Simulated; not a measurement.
# CdCl2: further runs on the relaxed cell

One table from this session's results is given with a row withheld; the runs are named, their logs left out.

The COD entry's cell or inner coordinates are ideal or old and differ from later refinements, so a difference from it is no clean test against experiment.

Computed with an electronic-structure code (DFT PBE+D3(BJ), scalar-relativistic, plane waves, PAW, unless a step's input says otherwise).

## The structure to begin with

Symmetry: R-3m, No. 166, trigonal system. The conventional cell has a = 3.858 Å, b = 3.858 Å, c = 17.536 Å, α = 90.00°, β = 90.00°, γ = 120.00°. Cd (site symmetry -3m) is surrounded by 6 Cl at 2.65 Å. Around Cl (site symmetry 3m) lie 3 Cd at 2.65 Å.

Structure file:

```
CELL_PARAMETERS angstrom
1.92918 1.11381 5.84534
-1.92918 1.11381 5.84534
0.00000 -2.22762 5.84534
ATOMIC_POSITIONS crystal
Cd 0.00000 0.00000 0.00000
Cl 0.25124 0.25124 0.25124
Cl 0.74876 0.74876 0.74876
```

It is the result of an earlier relaxation at this level (volume 25.12 Å³/atom; gap on the mesh: 3.46 eV).

The first run:

File input.yaml:

```yaml
crystal:
  lattice:
    - [1.9096877069, 1.1025587117, 5.7862945205]
    - [-1.9096877069, 1.1025587117, 5.7862945205]
    - [0.0, -2.2051174233, 5.7862945205]
  atoms:
    - { symbol: Cd, position: [0.0, 0.0, 0.0] }
    - { symbol: Cl, position: [0.2512424903, 0.2512424903, 0.2512424903] }
    - { symbol: Cl, position: [0.7487575097, 0.7487575097, 0.7487575097] }
basis:
  ecutwfc: 420
kpoints:
  mp_grid: { grid: [9, 9, 9] }
hamiltonian:
  xc: pbe
  dispersion: d3bj
scf:
  occupations: { method: gaussian, width: 0.02 }
output:
  forces: true
  stress: true
  eigenvalues: true
relax:
  adjacent_minimum: "off"
  f_tol: 0.01
  max_steps: 30
  cell: { stress_tol: 0.1, fix: [volume] }
```

On the command line:

```sh
> dft run input.yaml --threads 1 --pin off --max-ram 2560MiB --backend cpu --events-out ev --progress --plain --runs-dir out
```

Steps of the session up to this table: Point at V/V0 = 0.97; Volume × 1.03; Volume × 0.94; Point at V/V0 = 1.06; Volume × 0.91; The cell scaled to 1.10 of its volume; The cell scaled to 0.88 of its volume.

One of the session's tables, all rows but one given; the rest of the session is left out.

It belongs to the step «Equation of state». 

```
volume (Å³/atom)  energy above the lowest point (meV/atom)  pressure (GPa)  gap on the mesh (eV)
          22.106                                      32.5            4.19                  3.47
          22.859                                         ?               ?                     ?
          23.613                                       6.6            1.55                  3.44
          24.367                                       1.5            0.68                  3.45
          25.120                                       0.0            0.01                  3.46
          25.874                                       1.0           -0.44                  3.48
          26.627                                       3.7           -0.70                  3.54
          27.632                                       8.6           -0.87                  3.60
```

Q: Estimate the row for volume (Å³/atom) = 22.859 from the others.

Worked estimate for «energy above the lowest point (meV/atom)». A straight line through the neighbours (22.106, 32.5) and (23.613, 6.6) gives 32.5 + (6.6 − 32.5) × (22.859 − 22.106) / (23.613 − 22.106) = 19.6; a parabola fitted to 3 rows on both sides gives 16.9.

**Answer.** energy above the lowest point (meV/atom): 16.5; pressure (GPa): 2.70; gap on the mesh (eV): 3.45. In «energy above the lowest point (meV/atom)» the line misses by +3.1 and the parabola by +0.4.

Limits of these values: Absorption along z passes 10⁴ cm⁻¹ at 3.8 eV, beside a least direct gap of 3.66 eV on the SCF mesh; the indirect gap of 3.46 eV gives no absorption without phonons.

Timing: 9 of the runs behind this (inputs of 3 atoms) took 44 s to 4.3 min of wall time each (median 54 s), on one thread of Intel Xeon Platinum 8488C (Sapphire Rapids). Among them: PBE+D3(BJ) fixed-volume relaxation (7 runs), 44 to 88 s each; PBE+D3(BJ) cell relaxation, 54 s. This isn't a like-for-like benchmark. The hosts were shared with other jobs. The program was a development build.
